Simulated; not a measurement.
# ZrS: relaxation of cell and atoms with RPBE+D4

The system is ZrS.

```
Zr S
1.0
     0.00000    2.62500    2.62500
     2.62500    0.00000    2.62500
     2.62500    2.62500    0.00000
Zr S
1 1
Direct
  0.00000 0.00000 0.00000
  0.50000 0.50000 0.50000
```

```yaml
Program: an electronic-structure code
Task: relaxation of cell and atoms
Functional: RPBE
Dispersion: D4
Potentials_or_basis: all-electron LAPW, scalar-relativistic
Basis_error_allowed: 0.001 eV/atom
k_mesh: 9 × 9 × 9
Occupations: fermi-dirac, width 0.05 eV
Spin: no spin polarisation
```

```yaml
Relaxed_volume: 17.34 Å³/atom
Relaxed_cell: a = 3.661 Å, b = 3.661 Å, c = 3.661 Å, α = 60.00°, β = 60.00°, γ = 60.00°
Space_group_after_relaxing_to_0.05_Å: Fm-3m (No. 225)
Energy_gained_by_relaxing: 12.9 meV/atom
Ionic_steps: 5
Pressure_after_relaxing: 0.0 GPa
```

Step by step:
```tsv
step	energy change (eV)	largest force (eV/Å)	volume (Å³)
1	0.0000	0.0000	36.18
2	-0.0170	0.0000	33.87
3	-0.0257	0.0000	34.75
4	-0.0257	0.0000	34.69
5	-0.0257	0.0000	34.69
```

Final structure:
```xyz
2
Lattice="0.0000 2.5885 2.5885 2.5885 0.0000 2.5885 2.5885 2.5885 0.0000" Properties=species:S:1:pos:R:3 pbc="T T T"
Zr    0.0000    0.0000    0.0000
S     2.5885    2.5885    2.5885
```

It took 21 s on 1 thread of Arm Neoverse V1, with other jobs on the host, peak memory 0.29 GiB.
